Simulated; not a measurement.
CCl4 on the (111) surface of SiC, space group F-43m (No. 216) (top face towards +c; held atoms: 1, 2, 3, 4, 5, 6, 7, 8, 9, 10, 11, 12), one molecule per 32.8 Å². Starting structure (upright, lowest atom Cl over a top Si site; the molecule's atoms stand last):

```
CELL_PARAMETERS angstrom
6.15000 0.00000 0.00000
-3.07500 5.32606 0.00000
0.00000 0.00000 26.53854
ATOMIC_POSITIONS crystal
C 0.50000 0.00000 0.30145
C 0.50000 0.50000 0.30145
C 0.00000 0.00000 0.30145
C 0.00000 0.50000 0.30145
Si 0.16667 0.83333 0.32510
Si 0.16667 0.33333 0.32510
Si 0.66667 0.83333 0.32510
Si 0.66667 0.33333 0.32510
C 0.66667 0.83333 0.39606
C 0.66667 0.33333 0.39606
C 0.16667 0.83333 0.39606
C 0.16667 0.33333 0.39606
Si 0.33333 0.66667 0.41799
Si 0.33333 0.16667 0.41799
Si 0.83333 0.66667 0.41799
Si 0.83333 0.16667 0.41799
C 0.83333 0.66667 0.49212
C 0.83333 0.16667 0.49212
C 0.33333 0.66667 0.49212
C 0.33333 0.16667 0.49212
Si 0.50000 0.50000 0.51164
Si 0.50000 0.00000 0.51164
Si 0.00000 0.50000 0.51164
Si 0.00000 0.00000 0.51164
Cl 0.62890 0.02401 0.67486
C 0.95192 0.11756 0.66872
Cl 0.04395 0.99538 0.71999
Cl 0.00000 0.00000 0.61111
Cl 0.13486 0.45086 0.66892
```

These are results of DFT PBE+D3(BJ), scalar-relativistic, plane waves, PAW, not measurements. Plane waves to 420 eV, a k mesh through Γ of 3×3×1 on the computed 29-atom cell and Gaussian smearing (0.05 eV); no spin polarisation. A dipole correction removes the field between periodic images along c.

E_ads is per molecule, from the clean relaxed slab and the free relaxed molecule; negative means bound; no zero-point or thermal terms, forces under 0.04 eV/Å, and the free molecule is spin-polarised where open-shell. Heights count from the highest slab atom.

**Question.** How strongly does it adsorb?

**Answer.** -3.51 eV.

**Question.** Does the molecule survive, and how close does it come to the surface?

**Answer.** It splits into CCl2 + Cl + Cl. Its lowest atom lies 2.04 Å over the highest slab atom; shortest contacts Cl–Si 2.06 Å, Cl–Si 2.07 Å.

**Question.** How do the dipole along +c and the top face's work function change?

**Answer.** The dipole changes by -0.136 e·Å a cell, the work function by +0.77 eV.

Each end is the local minimum that its start leads to. This ideal cut of an insulator has dangling bonds and is metallic here; real surfaces reconstruct or are passivated, and bind more weakly. The pieces were run without spin polarisation.

Spin polarisation was left out, and a magnetic state may lie lower.

Wall-clock times, where recorded: PBE+D3(BJ) cell relaxation (2 atoms), 2.2 s on 2 threads; PBE+D3(BJ) single point (3 runs, 5 to 29 atoms), 6.1 to 39 s each on 2 threads; PBE+D3(BJ) relaxation (5 runs, 5 to 29 atoms), 9.5 s to 23 min each on 2 to 4 threads. They ran on Arm Neoverse V1 or Intel Xeon 6975P-C (Granite Rapids). Launch command of the longest: `dft run input.yaml --threads 2 --pin off --max-ram 5120MiB --backend cpu --events-out ev --progress --plain --runs-dir out`. The times give a sense of scale, and aren't a controlled comparison. The hosts were shared with other jobs. The program was a development build.
